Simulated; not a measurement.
**TiPbO3: strain energy, fitted**

TiPbO3, Pm-3m, a = 3.967 Å. The structure is a Materials Project entry; whether it is the stable form wasn't checked. The program: PBE, PAW, 420 eV, Γ-centred 8×8×8 mesh on 5 atoms, Gaussian smearing 0.02 eV; no spin polarisation. Series: biaxial strain in the a-b plane, c and atoms relaxed; x is the strain in per cent. y is the free energy over the unstrained cell, V0 = 12.481 Å³/atom.

```tsv
x (%)	y (meV/atom)
-4.5	?
-3.0	23.35
-1.5	5.51
0.0	0.00
1.5	5.03
3.0	19.28
4.5	41.66
```

Task: Fit y = c2 x² + c3 x³ to the other rows, turn c2 into a modulus, and predict the missing energy.

Result: Least squares on the rows shown. y = 2.3746 x² − 0.071235 x³. In eV per unit strain² c2 is 23.75; M is the biaxial modulus (E = M V0 ε²): 23.75 × 160.2 / (12.481) = 305 GPa. At x = -4.5 the fit asked for gives 54.58 meV/atom. The run gave 55.66 meV/atom, so the fit is 1.08 meV/atom too low, 1.9 % of the span of the series, against an rms of 0.10 meV/atom on the fitted rows. The row lies outside the fitted range. With a term in x⁴ added, a fit to the same known rows predicts 55.41 meV/atom, so most of the miss is curvature that the known rows already hold.

Spin–orbit coupling is left out, which can shift energies with elements as heavy as these.

Symmetry holds off the tilts and polar distortions that many cubic perovskites undergo.

Run times: 14 of the runs behind this (inputs of 5 atoms) took 1.7 to 46 s of wall time each (median 11 s), on one thread of Arm Neoverse V2 or Intel Xeon 6975P-C (Granite Rapids). For example: PBE single point, 1.7 s; PBE cell relaxation (6 runs), 40 to 46 s each. Each time covers all that its run computed. The hosts were shared, so the times are rough. The program was a development build.
